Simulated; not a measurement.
# W2N3: a hydrostatic pressure series

The task here is to estimate one member of a computed series from the others.

Computed with an electronic-structure code (DFT PBE, scalar-relativistic, plane waves, PAW, unless a step's input says otherwise).

2 further runs of the same task are left out: 2 set aside as unsound or not needed.

## The structure to begin with

It takes space group Cm (No. 8, monoclinic). The conventional cell has a = 5.021 Å, b = 8.642 Å, c = 5.366 Å, α = 90.00°, β = 108.35°, γ = 90.00°. Around W (site symmetry 1) lie 6 N at 2.10 to 2.13 Å. W (site symmetry m) is surrounded by 6 N at 2.07 to 2.10 Å. W (site symmetry m) has 6 N at 1.99 to 2.12 Å in its first shell of neighbours. Around N (site symmetry m) lie 4 W at 1.99 to 2.11 Å. Around N (site symmetry 1) lie 4 W at 2.02 to 2.13 Å. N (site symmetry 1) has 4 W at 2.09 to 2.11 Å in its first shell of neighbours. N (site symmetry m) is surrounded by 4 W at 2.10 to 2.12 Å.

Structure file:

```cif
data_structure
_symmetry_space_group_name_H-M 'P 1'
_symmetry_Int_Tables_number 1
_cell_length_a 4.9973
_cell_length_b 4.9973
_cell_length_c 5.3656
_cell_angle_alpha 99.098
_cell_angle_beta 99.098
_cell_angle_gamma 119.683
_cell_volume 110.49
loop_
_atom_site_label
_atom_site_type_symbol
_atom_site_fract_x
_atom_site_fract_y
_atom_site_fract_z
_atom_site_occupancy
W1 W 0.00608 0.66919 0.00859 1
W2 W 0.32285 0.32285 0.98406 1
W3 W 0.66919 0.00608 0.00859 1
W4 W 0.50854 0.50854 0.52287 1
N1 N 0.90711 0.90711 0.75020 1
N2 N 0.25417 0.58840 0.74774 1
N3 N 0.58840 0.25417 0.74774 1
N4 N 0.41933 0.73518 0.25000 1
N5 N 0.09649 0.09649 0.25221 1
N6 N 0.73518 0.41933 0.25000 1
```

It goes back to an entry of the Materials Project, which need not be the stable form.

It is the result of an earlier relaxation at this level (volume 11.05 Å³/atom; gap on the mesh: none (metal)).

The first run:

Contents of input.yaml:

```yaml
crystal:
  lattice:
    - [2.5343877982, -4.3618132155, 0.0004523602]
    - [2.5343877982, 4.3618132155, 0.0004523602]
    - [-1.7057969291, 0.0, 5.1408619375]
  atoms:
    - { symbol: W, position: [0.0060752737, 0.6691906631, 0.0085857414] }
    - { symbol: W, position: [0.3228512493, 0.3228512493, 0.9840625863] }
    - { symbol: W, position: [0.6691906631, 0.0060752737, 0.0085857414] }
    - { symbol: W, position: [0.5085396863, 0.5085396863, 0.5228739685] }
    - { symbol: "N", position: [0.9071077908, 0.9071077908, 0.7501969699] }
    - { symbol: "N", position: [0.2541682613, 0.5884019815, 0.7477420175] }
    - { symbol: "N", position: [0.5884019815, 0.2541682613, 0.7477420175] }
    - { symbol: "N", position: [0.4193325446, 0.7351809865, 0.250002659] }
    - { symbol: "N", position: [0.0964885629, 0.0964885629, 0.2522056194] }
    - { symbol: "N", position: [0.7351809865, 0.4193325446, 0.250002659] }
basis:
  ecutwfc: 420
kpoints:
  mp_grid: { grid: [8, 8, 8] }
hamiltonian:
  xc: pbe
scf:
  occupations: { method: gaussian, width: 0.1 }
output:
  forces: true
  stress: true
  eigenvalues: true
relax:
  adjacent_minimum: "off"
  f_tol: 0.008
  max_steps: 50
  cell: { stress_tol: 0.08, p_target: -3.0 }
```

Run with:

```sh
dft run input.yaml --threads 2 --pin off --max-ram 5120MiB --backend cpu --events-out ev --progress --plain --runs-dir out
```

Among the steps run: Relaxing at -3 GPa; Target pressure 3 GPa; Relaxing at 8 GPa.

One table of the session follows, with a row left open; its other results are not shown here.

Lengths are those of the vectors of the cell that was run:

| P (GPa) | V (Å³/atom) | a (Å) | b (Å) | c (Å) | ΔH (eV/atom) |
| --- | --- | --- | --- | --- | --- |
| -3 | 11.18 | 5.015 | 5.015 | 5.390 | -0.208 |
| 0 | 11.05 | 4.997 | 4.997 | 5.366 | 0.000 |
| 3 | ? | ? | ? | ? | ? |
| 8 | 10.74 | 4.954 | 4.954 | 5.307 | 0.544 |

Estimate the missing values for P (GPa) = 3.

Worked estimate for «V (Å³/atom)». A straight line through the neighbours (0, 11.05) and (8, 10.74) gives 11.05 + (10.74 − 11.05) × (3 − 0) / (8 − 0) = 10.93; a parabola fitted to 3 rows on both sides gives 10.93.

**Answer.** V (Å³/atom): 10.93; a (Å): 4.980; b (Å): 4.980; c (Å): 5.342; ΔH (eV/atom): 0.206. In «V (Å³/atom)» the line misses by 0.00 and the parabola by 0.00.

ΔH is E + PV over the energy at zero pressure; a, b and c are the vectors of the computed cell. 

Time and hardware: 4 timed runs behind this (inputs of 10 atoms) took 4.8 to 8 min of wall time each, on 2 threads of Arm Neoverse V1 or Arm Neoverse V2. For example: PBE cell relaxation, 7.6 min. The hosts were shared with other jobs. The program was a development build.
